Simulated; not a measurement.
Field gradients of TaF₅ from run to run

Cell of run 1: a Materials Project structure (computed, not necessarily an observed phase), taken as it stands.

```yaml
crystal:
  lattice:
    - [4.73404, -7.15100, 0.00000]
    - [4.73404, 7.15100, 0.00000]
    - [-0.73058, 0.00000, 4.87135]
  atoms:
    - { symbol: Ta, position: [0.79568, 0.20432, 0.50000] }
    - { symbol: Ta, position: [0.26104, 0.26104, 0.24306] }
    - { symbol: Ta, position: [0.73896, 0.73896, 0.75694] }
    - { symbol: Ta, position: [0.20432, 0.79568, 0.50000] }
    - { symbol: F, position: [0.53224, 0.72657, 0.85455] }
    - { symbol: F, position: [0.65329, 0.65329, 0.38678] }
    - { symbol: F, position: [0.72657, 0.53224, 0.85455] }
    - { symbol: F, position: [0.78156, 0.97340, 0.61998] }
    - { symbol: F, position: [0.34671, 0.34671, 0.61322] }
    - { symbol: F, position: [0.27343, 0.46776, 0.14545] }
    - { symbol: F, position: [0.12761, 0.12761, 0.92240] }
    - { symbol: F, position: [0.21844, 0.02660, 0.38002] }
    - { symbol: F, position: [0.41086, 0.83145, 0.37452] }
    - { symbol: F, position: [0.70057, 0.07406, 0.15754] }
    - { symbol: F, position: [0.83145, 0.41086, 0.37452] }
    - { symbol: F, position: [0.58914, 0.16855, 0.62548] }
    - { symbol: F, position: [0.02660, 0.21844, 0.38002] }
    - { symbol: F, position: [0.92594, 0.29943, 0.84246] }
    - { symbol: F, position: [0.97340, 0.78156, 0.61998] }
    - { symbol: F, position: [0.16855, 0.58914, 0.62548] }
    - { symbol: F, position: [0.87239, 0.87239, 0.07760] }
    - { symbol: F, position: [0.46776, 0.27343, 0.14545] }
    - { symbol: F, position: [0.07406, 0.70057, 0.15754] }
    - { symbol: F, position: [0.29943, 0.92594, 0.84246] }
```

Sites (sets of like atoms) are named by element and the number of their first atom in this list.

All runs are DFT with the program (plane waves and PAW, scalar-relativistic unless spin–orbit coupling is named, Γ-centred meshes, Fermi–Dirac smearing where given) in this cell.

Run 1: PBE, atoms as given; 420 eV, 3×3×5 k-points, smearing 0.02 eV.
Run 2: r2SCAN, atoms as given; 500 eV, 3×3×5 k-points, smearing 0.02 eV.
Run 3: PBE, gradients read without the response of the cores, atoms as given; 420 eV, 3×3×5 k-points, smearing 0.02 eV.

```
run  Ta1 V_zz (η)  Ta2 V_zz (η)  F11 V_zz (η)  F13 V_zz (η)  F14 V_zz (η)
  1  -33.6 (0.20)  -32.0 (0.30)   4.32 (0.20)   4.15 (0.44)   3.85 (0.20)
  2             ?             ?             ?             ?             ?
  3  -30.5 (0.19)  -29.1 (0.29)   4.44 (0.19)   4.27 (0.44)   3.95 (0.20)
```

V_zz in 10²¹ V/m²; 5 of the 8 sets of like atoms are followed.

Question: Estimate the row of run 2.

Answer: Ta1: -33.8 (0.20); Ta2: -32.2 (0.29); F11: 4.63 (0.17); F13: 4.43 (0.40); F14: 4.11 (0.18). It lies nearest to run 1, from whose tensors on these sites it differs by 0.34 at most (largest principal value of the difference, on F11). Taken one at a time, the response of the cores moves the tensors on these sites by up to 3.13 (largest principal value of the change, on Ta1), the functional (r2SCAN with its higher cutoff) by 0.34 (F11).

Without spin–orbit coupling the gradients at and beside Ta can be off by some per cent, at some sites by more. With these PAW files V_zz is typically within 2 to 3 % of all-electron values, but misses above 10 % occur on Ta. In run 2 the atoms aren't at the calculated equilibrium (largest force 0.32 eV/Å).

Time and hardware: 3 timed runs behind this (inputs of 24 atoms) needed 31 to 59 s of wall time each, on one thread of Intel Xeon 6975P-C (Granite Rapids). Launch command: `dft run input.yaml --threads 1 --pin off --max-ram 2560MiB --backend cpu --events-out ev --progress --plain --runs-dir out`. The hosts were shared, and the program was a development build.
